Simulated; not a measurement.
A (100) slab of HfS₂ (P-3m1 (No. 164)), 12 planes, outer planes S (top) and S (bottom), with 12 atoms (Hf4S8) in a surface cell of A = 21.361 Å², as cut from the bulk:

```yaml
crystal:
  lattice:
    - [3.59226, 0.00000, 0.00000]
    - [0.00000, 5.94632, 0.00000]
    - [0.00000, 0.00000, 26.40695]
  atoms:
    - { symbol: S, position: [0.00000, 0.24380, 0.28402] }
    - { symbol: Hf, position: [0.50000, 0.00000, 0.32329] }
    - { symbol: S, position: [0.00000, 0.75620, 0.36256] }
    - { symbol: S, position: [0.50000, 0.24380, 0.40183] }
    - { symbol: Hf, position: [0.00000, 0.00000, 0.44110] }
    - { symbol: S, position: [0.50000, 0.75620, 0.48037] }
    - { symbol: S, position: [0.00000, 0.24380, 0.51963] }
    - { symbol: Hf, position: [0.50000, 0.00000, 0.55890] }
    - { symbol: S, position: [0.00000, 0.75620, 0.59817] }
    - { symbol: S, position: [0.50000, 0.24380, 0.63744] }
    - { symbol: Hf, position: [0.00000, 0.00000, 0.67671] }
    - { symbol: S, position: [0.50000, 0.75620, 0.71598] }
```

Level of theory: DFT PBEsol, scalar-relativistic, plane waves, PAW. Settings: cutoff 420 eV, Γ-centred mesh 7×5×1 on the computed 12-atom cell, Gaussian smearing of 0.05 eV; no spin polarisation. The cell repeats along c with a dipole correction in the vacuum.

Against the same 12 atoms in the bulk, the slab as cut lies 2.640 eV higher and the relaxed slab 1.854 eV higher.

Q: Work out the surface energy before and after relaxation.

A: The slab has two faces, so γ = (E_slab − N·E_bulk)/(2A), the mean of both. As cut: 2.640/(2 × 21.361) = 0.0618 eV/Å², and 1 eV/Å² = 16.02 J/m², so γ = 0.99 J/m². Relaxed: 1.854/(2 × 21.361) = 0.0434 eV/Å² = 0.70 J/m². Relaxation recovers 30 % of the cost of cutting.

Q: What is the ideal work of this cut, per area?

A: Griffith's ideal work is 2γ: 1.98 J/m² if the new faces stay rigid, 1.39 J/m² if they relax. Other cuts parallel to this plane can cost less. One thickness was run, 12 planes, so γ can still shift with it.

Wall time of the runs, where recorded: PBEsol single point (12 atoms), 44 s on one thread of Intel Xeon 6975P-C (Granite Rapids); PBEsol cell relaxation (3 atoms), 65 s on one thread of Arm Neoverse V2; PBEsol relaxation (12 atoms), 4.3 min on one thread of Intel Xeon 6975P-C (Granite Rapids). Launch command of the longest: `dft run input.yaml --threads 1 --pin off --max-ram 2560MiB --backend cpu --events-out ev --progress --plain --runs-dir out`. This isn't a like-for-like benchmark. The hosts were shared, so the times are rough. The program was a development build.
